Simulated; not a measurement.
Bulk crystal (HgPt) after relaxation:

Space group P4/mmm (No. 123). a = 3.030 Å, b = 3.030 Å, c = 3.933 Å, α = 90.00°, β = 90.00°, γ = 90.00°
```csv
atom,site,symmetry,x,y,z
Hg,1a,4/mmm,0.0000,0.0000,0.0000
Pt,1d,4/mmm,0.5000,0.5000,0.5000
```

Miller indices refer to the conventional cell of P4/mmm (No. 123), a = 3.030 Å, b = 3.030 Å, c = 3.933 Å, α = 90.00°, β = 90.00°, γ = 90.00°.

Consider the (001) slab of 6 planes, 9.8 Å thick with 15 Å of vacuum as cut; outer planes Hg (top) and Pt (bottom), all atoms relaxed.

The calculation used DFT PBE, scalar-relativistic, plane waves, PAW. Plane waves to 420 eV, a k mesh through Γ of 11×11×1 on the computed 6-atom cell and Gaussian smearing (0.10 eV); no spin polarisation. A dipole correction removes the field between periodic images along c.

(1) Estimate the surface energy (mean of both faces).

(2) Predict the work function.

(3) Estimate the dipole of the slab along +c, per cell.

(4) The top two planes lie 1.967 Å apart in the bulk. How does relaxation change this?

Slabs this thin can still miss converged surface energies by a few hundredths of a J/m² and work functions by about a tenth of an eV.

Spin-orbit coupling is left out, which matters for the bands of heavy elements.

Answers

(1) 1.22 J/m².

(2) 4.38 eV (top), 5.60 eV (bottom).

(3) 0.0622 e·Å.

(4) The spacing becomes 1.995 Å (+1.4 %).

γ = (E_slab − N·E_bulk)/2A = 1.399 eV / (2 × 9.18 Å²) = 76.2 meV/Å² = 1.22 J/m², with N = 6 atoms. The faces differ by 1.23 eV because the slab carries a dipole: a dipole layer of p per area A shifts the vacuum level by e·p/(ε0·A) = 180.95 V·Å × 0.0622 e·Å / 9.18 Å² = 1.23 eV.

The two faces of this polar-cut metal differ clearly in work function: 4.38 eV on the Hg side against 5.60 eV on the Pt side. Because the slab shares one Fermi level, the difference lies entirely in the vacuum levels. Its sign fits the chemistry. Pt is the more electronegative partner and probably draws charge from Hg, so an outer Hg plane leaves the positive side of the surface dipole facing the vacuum and eases electron escape, while an outer Pt plane does the opposite.

The slight outward shift of the Hg plane runs against the contraction common at metal surfaces. It suggests that Hg, with its filled 5d shell and relativistically stabilised 6s electrons, gains little by strengthening its remaining bonds to Pt, although missing dispersion attraction in the functional could contribute as well. The surface energy measures the cost of creating both terminations together, so it doesn't show which one would be preferred under Hg-rich or Pt-rich conditions.

Wall-clock times, where recorded: PBE single point (2 runs, 2 to 6 atoms), 2.2 to 28 s each; PBE cell relaxation (2 atoms), 27 s; PBE relaxation (6 atoms), 1.7 min. They ran on 2 threads of Arm Neoverse V1. Launch command: `dft run input.yaml --threads 2 --pin off --max-ram 5632MiB --backend cpu --events-out ev --progress --plain --runs-dir out`. The times give a sense of scale, and aren't a controlled comparison. The hosts were shared, so the times are rough. The program was a development build.
